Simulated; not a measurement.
## BaO: a film clamped to a substrate

All numbers below come from an electronic-structure code, DFT PBE, scalar-relativistic, plane waves, PAW. Cutoff 420 eV, Γ-centred 9×9×4 k-points, Gaussian smearing of 0.05 eV. No spin polarisation. Energies are free energies at this smearing, counted from the undisturbed cell; pressure is positive in compression.

The undisturbed cell (as given, not relaxed at this level; it stands at -0.3 GPa; this form isn't the usual structure):

```
Ba O
1.0
     3.81863    0.00000    0.00000
    -1.90932    3.30703    0.00000
     0.00000    0.00000    6.65420
Ba O
2 2
Cartesian
  0.0000 2.2047 1.6635
  1.9093 1.1023 4.9906
  0.0000 0.0000 3.3271
  0.0000 0.0000 0.0000
```

The cell (4 atoms, V0 = 84.03 Å³) is strained by p along both x and y and by q along z, fractional coordinates fixed. τp = (1/V0) ∂E/∂p = (σxx + σyy)(1 + p)(1 + q) and τq = (1/V0) ∂E/∂q = σzz(1 + p)², with tension positive.

```
     p q  ΔE (meV/atom)  τp (GPa)  τq (GPa)
 0.000   0.000           0.00      0.60      0.38
-0.025   0.000          12.10     -8.20     -1.27
 0.025   0.000          14.67      8.16      1.56
 0.000  -0.025           5.40     -0.97     -3.71
 0.000   0.025           7.64      1.84      4.26
```

Get the second derivatives of the energy density.

Central differences give A = ∂τp/∂p = 327 GPa (C11 + C22 + 2 C12), C = ∂τq/∂q = 159 GPa (C33) and the cross term B = ∂τq/∂p = 57 GPa (C13 + C23); ∂τp/∂q = 56 GPa must equal B, and any difference shows higher-order terms. The ions are clamped.

A film of this crystal grows with z along the normal on a substrate that imposes p. How does its thickness respond, and what does the misfit cost?

Count p and q from the stress-free cell. A free surface needs τq = 0, so q = −(B/C) p = -0.36 p. The energy density left is (A − B²/C) p²/2 = M p², with the biaxial modulus M = 154 GPa; a misfit of 1 % costs 2.01 meV/atom, against 2.15 meV/atom if the thickness were held.

At p = -0.050 the energies along q are 110.4 (q = -0.050), 74.7 (q = -0.025), 55.3 (q = 0.000), 51.6 (q = 0.025), 62.6 (q = 0.050) meV/atom.

Does the linear rule hold at this misfit?

A parabola through the lowest point and its neighbours has its minimum at q = 0.019, 51.1 meV/atom. With the stress left in the starting cell, τp0 and τq0, linear elasticity gives q = −(τq0 + Bp)/C = 0.015 and E = V0(τp0 p + τq0 q + Ap²/2 + Bpq + Cq²/2)/N = 47.2 meV/atom. The two agree within a tenth in energy.

Run times: 21 of the runs behind this (PBE single point; inputs of 4 atoms) took 3.5 to 4.3 s of wall time each (median 3.9 s), on one thread (processor not recorded). Launch command: `dft run input.yaml --threads 1 --pin off --max-ram 1228MiB --backend cpu --events-out ev --progress --plain --runs-dir out`. The program was a development build.
